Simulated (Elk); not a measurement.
**CeN: near-edge spectrum at the N K edge**

```
Ce N
1.0
     0.00000    2.50550    2.50550
     2.50550    0.00000    2.50550
     2.50550    2.50550    0.00000
Ce N
1 1
Direct
  0.00000 0.00000 0.00000
  0.50000 0.50000 0.50000
```

Atom numbers follow the list: Ce1, N2.

The cell is COD entry 9008612, as deposited and not checked against the literature; nothing was relaxed.

Semilocal functionals without a Hubbard term describe localised f shells poorly; where the shell is localised, the real material differs.

No spin–orbit coupling, which matters for the heavy atoms here.

These are results of DFT, PBE, all-electron APW+lo, Dirac cores, scalar-relativistic bands in Elk 11.2.3 with local patches, not measurements.

Sampling and basis: a Γ-centred 11×11×11 k mesh, Fermi–Dirac smearing of 0.272 eV, R·Kmax = 8 on the mean sphere radius, lmax = 10, spin-polarised from start moments Ce1 up (the moments died away, and the run ended non-magnetic); no run of a second program bears this one out, and levels, gaps and moments can depend on Elk's basis and start.

The N 1s shell is put among the bands by a local orbital, and Im ε is summed over dipole transitions between independent particles: no core hole and no many-body shifts, Lorentzian width 0.27 eV, then smoothed by a Gaussian of σ = 0.45 eV. The mean is that of the xx, yy and zz components. Energies count from the threshold (the core level to the lowest empty state), 376 eV on the Kohn–Sham scale; measured edges lie higher. Heights depend on the basis, and the smearing of the occupations adds weight just under the threshold. Peak positions grow less certain, by 1 to 2 eV, past some 12 eV over an onset, and fine ripples come from the finite k mesh.

Intensity scaled to 100 at the maximum of the mean:

```
E − threshold (eV)  mean
              -1.4     3
              -0.8     5
              -0.1     8
               0.5    15
               1.2    31
               1.8    47
               2.4    55
               3.1    61
               3.7    69
               4.3    77
               5.0    83
               5.6    77
               6.2    64
               6.9    60
               7.5    60
               8.1    61
               8.8    70
               9.4    91
              10.0    98
              10.7    68
              11.3    39
              11.9    31
              12.6    40
              13.2    50
              13.9    40
              14.5    28
              15.1    23
              15.8    23
              16.4    23
              17.0    21
              17.7    14
```

(1) List the distinct peaks of the mean spectrum (prominence of 5 units or more within this range), on the full energy grid.

Results:

(1) 5.1 eV (83), 9.9 eV (100), 13.2 eV (50).

Time and hardware: the Elk run behind this (2 atoms in its input) took 13 min on one thread (processor not recorded).
